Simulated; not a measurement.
# EuGe2: single point with PBE

Crystal: EuGe2.

```
Eu Ge
1.0
     4.35825    0.00000    0.00000
    -2.17913    3.77436    0.00000
     0.00000    0.00000    4.29063
Eu Ge
1 2
Cartesian
  0.0000 0.0000 0.0000
  0.0000 2.5162 2.0778
  2.1791 1.2581 2.2128
```

The cell comes from a database or a generator and needn't be the stable form of this composition.

* Program: an electronic-structure code
* Task: single point
* Functional: PBE
* Potentials or basis: built-in PAW
* Cutoff: 420 eV (not typed: the program's choice for these potentials)
* k mesh: 7 × 7 × 6
* Occupations: fermi-dirac, width 0.05 eV
* Spin: collinear spin, ferromagnetic start
* Starting moments: [7.0, 0.0, 0.0] μB

```yaml
Pressure: 0.7 GPa
Largest_force: 0.003 eV/Å
Band_gap_on_the_k_mesh: none (metal or under the smearing width)
Net_moment: 6.92 μB per cell
Absolute_moment: 6.97 μB per cell
Site_moments: Eu +6.73; Ge -0.01 μB
```

Forces in eV/Å, atoms in the order of the input:
```
Eu   0.000  0.000  0.000
Ge   0.000  0.000 -0.003
Ge   0.000  0.000  0.003
```

Stress tensor (GPa, compression positive):
```
 1.38  0.00  0.00
 0.00  1.38  0.00
 0.00  0.00 -0.80
```

Levels at points of the mesh, in eV from the Fermi level:
Spin up:
| k point | band 22 | band 23 | band 24 | band 25 | band 26 | band 27 | band 28 | band 29 | band 30 | band 31 |
| --- | --- | --- | --- | --- | --- | --- | --- | --- | --- | --- |
| (0.00, 0.00, 0.00) | -0.39 | -0.39 | -0.36 | -0.31 | -0.24 | -0.11 | 2.22 | 2.22 | 3.12 | 3.28 |
| (0.00, 0.00, -0.50) | -0.35 | -0.35 | -0.31 | -0.09 | -0.09 | -0.04 | -0.04 | 1.69 | 1.69 | 2.87 |
Spin down:
| k point | band 15 | band 16 | band 17 | band 18 | band 19 | band 20 | band 21 | band 22 | band 23 | band 24 |
| --- | --- | --- | --- | --- | --- | --- | --- | --- | --- | --- |
| (0.00, 0.00, 0.00) | -11.61 | -3.11 | -2.42 | -2.42 | -1.47 | 0.17 | 1.95 | 1.95 | 3.77 | 4.09 |
| (0.00, 0.00, -0.50) | -10.82 | -4.68 | -2.55 | -1.85 | -1.85 | 0.36 | 0.36 | 2.18 | 2.36 | 2.36 |

It took 10 s on 2 threads of Arm Neoverse V2 (shared host), peak memory 0.48 GiB.

Caveat: spin-orbit coupling is left out, which moves the levels of the heavy elements; without U or exact exchange the f levels are misplaced, which can close gaps and shift moments and volumes. The state reached can hang on the start; a lower one may exist.
